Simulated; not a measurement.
# PW: further runs on the relaxed cell

An exercise on one series of results from a longer session: the logs are not shown, and one member is left open.

Program: an electronic-structure code. Level of theory: DFT PBE, scalar-relativistic, plane waves, PAW. These are calculated values, not measurements.

2 further runs of the same task are left out: 2 set aside as unsound or not needed.

### The structure to begin with

It takes space group Pnma (No. 62, orthorhombic). Conventional cell: a = 5.757 Å, b = 3.268 Å, c = 6.252 Å, α = 90.00°, β = 90.00°, γ = 90.00°. Around P (site symmetry m) lie 6 W at 2.47 to 2.56 Å. Around W (site symmetry m) lie 6 P at 2.47 to 2.56 Å.

As a file:

```
P W
1.0
     5.75717    0.00000    0.00000
     0.00000    3.26783    0.00000
     0.00000    0.00000    6.25162
P W
4 4
Direct
  0.81547 0.75000 0.56619
  0.18453 0.25000 0.43381
  0.68453 0.25000 0.06619
  0.31547 0.75000 0.93381
  0.98629 0.75000 0.18807
  0.01371 0.25000 0.81193
  0.51371 0.25000 0.68807
  0.48629 0.75000 0.31193
```

This cell was relaxed beforehand with the same method: volume 14.70 Å³/atom, gap on the mesh none (metal).

Set-up of the first run:

File input.yaml:

```yaml
crystal:
  lattice:
    - [5.7571748415, 0.0, 0.0]
    - [0.0, 3.2678318748, 0.0]
    - [0.0, 0.0, 6.2516237824]
  atoms:
    - { symbol: P, position: [0.8154678284, 0.75, 0.5661904927] }
    - { symbol: P, position: [0.1845321716, 0.25, 0.4338095073] }
    - { symbol: P, position: [0.6845321716, 0.25, 0.0661904927] }
    - { symbol: P, position: [0.3154678284, 0.75, 0.9338095073] }
    - { symbol: W, position: [-0.0137145736, 0.75, 0.1880717332] }
    - { symbol: W, position: [0.0137145736, 0.25, 0.8119282668] }
    - { symbol: W, position: [0.5137145736, 0.25, 0.6880717332] }
    - { symbol: W, position: [0.4862854264, 0.75, 0.3119282668] }
basis:
  ecutwfc: 420
kpoints:
  mp_grid: { grid: [6, 12, 6] }
hamiltonian:
  xc: pbesol
scf:
  occupations: { method: gaussian, width: 0.1 }
output:
  forces: true
  stress: true
  eigenvalues: true
relax:
  adjacent_minimum: "off"
  f_tol: 0.005
  max_steps: 50
  cell: { stress_tol: 0.05 }
```

Command:

```console
$ dft run input.yaml --threads 4 --pin off --max-ram 10240MiB --backend cpu --events-out ev --progress --plain --runs-dir out
```

Among the steps run: The cell under PBEsol; Relaxing with PBE+D3(BJ); Relaxing with LDA; Relaxing with r2SCAN.

One of the session's tables, all rows but one given; the rest of the session is left out.

It belongs to the step «One structure, several functionals». 

| functional | a (Å) | b (Å) | c (Å) | volume (Å³/atom) |
| --- | --- | --- | --- | --- |
| PBE | 5.757 | 3.268 | 6.252 | 14.70 |
| PBEsol | ? | ? | ? | ? |
| PBE+D3(BJ) | 5.689 | 3.220 | 6.221 | 14.25 |
| LDA | 5.664 | 3.211 | 6.189 | 14.07 |
| r2SCAN | 5.740 | 3.265 | 6.208 | 14.54 |

**Question.** Estimate the row for PBEsol.

The run gave: a (Å): 5.690; b (Å): 3.226; c (Å): 6.223; volume (Å³/atom): 14.28. In the column «a (Å)» it lies between PBE+D3(BJ) (5.689) and r2SCAN (5.740).

Wall-clock times with 8 atoms in the input, where recorded: PBEsol cell relaxation, 61 s; PBE+D3(BJ) cell relaxation, 68 s; PBE cell relaxation, 73 s; LDA cell relaxation, 74 s; r2SCAN cell relaxation, 2.4 min. They ran on 4 threads of Arm Neoverse V1 or Arm Neoverse V2. Each time covers all that its run computed. The hosts were shared, and the program was a development build.
